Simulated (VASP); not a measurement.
From VASP inputs to the unnamed code: Cu3N (measured structure)

INCAR

```
LREAL = .FALSE.
NELM = 120
LCHARG = .FALSE.
ISIF = 2
ENCUT = 520
EDIFF = 1E-7
SIGMA = 0.02
ISMEAR = -1
ALGO = Normal
PREC = Accurate
IBRION = -1
LASPH = .TRUE.
NSW = 0
METAGGA = R2SCAN
NBANDS = 27
LWAVE = .FALSE.
```

KPOINTS

```
KPOINTS created by Atomic Simulation Environment
0
Gamma
6 6 6
0 0 0
```

KPOINTS_OPT

```
special points
6
Reciprocal
0.0000000000 0.0000000000 0.0000000000 1
0.0000000000 0.5000000000 0.0000000000 1
0.5000000000 0.5000000000 0.0000000000 1
0.5000000000 0.5000000000 0.5000000000 1
0.5000000000 0.5000000000 0.3000000000 1
0.0000000000 0.5000000000 0.5000000000 1
```

POSCAR

```
Cu N
 1.0000000000000000
     3.7893700816842903    0.0000000000000000   -0.0000000000000000
    -0.0000000000000000    3.7893700816842903    0.0000000000000000
     0.0000000000000000    0.0000000000000000    3.7893700816842903
 Cu  N
   3   1
Cartesian
  1.8946850408421452 -0.0000000000000000 -0.0000000000000000
  0.0000000000000000  1.8946850408421452 -0.0000000000000000
  0.0000000000000000  0.0000000000000000  1.8946850408421452
 -0.0000000000000000  0.0000000000000000 -0.0000000000000000
```

VASP ran with the recommended PBE PAW datasets (38 valence electrons in the cell).

Task: Translate these files to an unnamed-code input.

Result: 

```yaml
crystal:
  lattice:
    - [3.7893700817, 0.0, 0.0]
    - [0.0, 3.7893700817, 0.0]
    - [0.0, 0.0, 3.7893700817]
  atoms:
    - { symbol: Cu, position: [0.5, 0.0, 0.0] }
    - { symbol: Cu, position: [0.0, 0.5, 0.0] }
    - { symbol: Cu, position: [0.0, 0.0, 0.5] }
    - { symbol: "N", position: [0.0, 0.0, 0.0] }
kpoints:
  mp_grid: { grid: [6, 6, 6] }
  band_path:
    path:
      - [0.0, 0.0, 0.0]
      - [0.0, 0.5, 0.0]
      - [0.5, 0.5, 0.0]
      - [0.5, 0.5, 0.5]
      - [0.5, 0.5, 0.3]
      - [0.0, 0.5, 0.5]
    npoints: 1
hamiltonian:
  xc: r2scan
scf:
  occupations: { method: fermi_dirac, width: 0.02 }
  n_extra_bands: 5
output:
  forces: true
  stress: true
  eigenvalues: true
```

Other inputs would serve too.

```tsv
	VASP	unnamed code
gap between bands v and c	0.25 eV	0.23 eV
least direct gap	0.84 eV	0.82 eV
pressure	0.7 GPa	0.0 GPa
```

Each program uses its own PAW datasets. VASP's cell holds 38 valence electrons and the unnamed code's 62. The unnamed code's stress includes a Pulay correction; VASP's doesn't.

Run time: the r2SCAN single point behind this (4 atoms in its input) took 84 s of wall time on one MPI rank of Intel Xeon Platinum 8488C. Launch command: `mpirun -np 1 vasp_std`. The host was shared, so the time is rough.
